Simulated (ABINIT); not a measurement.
A calculation with ABINIT 10.8.3 (patched build) of SiRu (ASE script, Cartesian positions):

Contents of run.py:

```python
import json, os
import numpy as np
from ase.units import GPa
from ase.calculators.abinit import Abinit, AbinitProfile
from ase.io import read

atoms = read('SiRu.xyz')

profile = AbinitProfile(command='abinit', pp_paths=[os.path.abspath('pseudos')])
params = dict(
    pps='pawxml', xc='PBE',
    ecut=408.1708,
    pawecutdg=816.3416,
    kptopt=1,
    ngkpt=[9, 9, 9],
    nshiftk=1,
    shiftk=[0.0, 0.0, 0.0],
    ixc=11,
    nband=14,
    occopt=3,
    tsmear=0.05,
    nstep=100,
    tolvrs=1e-09,
    prtwf=0,
    prtden=0,
)

atoms.calc = Abinit(profile=profile, directory='run', **params)
energy = atoms.get_potential_energy()
forces = atoms.get_forces()
stress = atoms.get_stress()
print(f'energy {energy:.6f} eV')
print('forces (eV/A)')
print(np.round(forces, 5))
print('stress (GPa, Voigt, tension positive)', np.round(stress / GPa, 4))
json.dump(dict(energy=energy, forces=forces.tolist(), stress=stress.tolist(), cell=atoms.cell.tolist(), frac=atoms.get_scaled_positions(wrap=False).tolist()), open('results.json', 'w'))
```

File SiRu.xyz:

```xyz
2
Lattice="2.9161240700 0.0000000000 0.0000000000 0.0000000000 2.9161240700 0.0000000000 0.0000000000 0.0000000000 2.9161240700" Properties=species:S:1:pos:R:3 pbc="T T T"
Ru     0.0000000000      0.0000000000      0.0000000000
Si     1.4580620350      1.4580620350      1.4580620350
```

Potentials or basis: JTH PAW PBE v2.0.

The run is started by

```sh
$ python run.py
```

The cell comes from a database or a generator and needn't be the stable form of this composition.

Q: Write the same calculation in another form: native input, structure from a POSCAR.

A: As run:

File run.abi:

```
# Pseudopotentials
pp_dirpath "./"
pseudos "Ru.GGA_PBE-JTH.xml, Si.GGA_PBE-JTH.xml"

# Structure
structure "poscar:POSCAR"
natom 2

# Plane-wave basis
ecut 15.0
pawecutdg 30.0

# k points
kptopt 1
ngkpt 9 9 9
nshiftk 1
shiftk 0.0 0.0 0.0

# Exchange and correlation
ixc 11

# Bands and occupations
nband 14
occopt 3
tsmear 0.00183747

# SCF cycle
nstep 100
tolvrs 1.0e-9

# Output
iomode 3
prtwf 0
prtden 0
prteig 0
prtebands 0
enunit 2
```

File POSCAR:

```
SiRu
1.0
    2.9161240700      0.0000000000      0.0000000000
    0.0000000000      2.9161240700      0.0000000000
    0.0000000000      0.0000000000      2.9161240700
Ru Si
1 1
Direct
    0.0000000000      0.0000000000      0.0000000000  Ru
    0.5000000000      0.5000000000      0.5000000000  Si
```

Potentials or basis: JTH PAW PBE v2.0.

Launch:

```bash
$ abinit run.abi > log 2>&1
```

Both were run:

|  | ASE script, Cartesian positions | native input, structure from a POSCAR |
| --- | --- | --- |
| Pressure | 5.8 GPa | 5.8 GPa |
| Band gap on the k mesh | none (metal or under the smearing width) | none (metal or under the smearing width) |
| Valence electrons inside the program's atomic spheres | Ru 13.82; Si 1.55 | Ru 13.82; Si 1.55 |

Keys that steer only the numerical path or the files written may differ.

Time and hardware: of two timed runs behind this (PBE single point; inputs of 2 atoms), the shorter took 19 s of wall time and the longer 20 s, on one thread of Arm Neoverse V1. The hosts were shared with other jobs, which can slow a run.
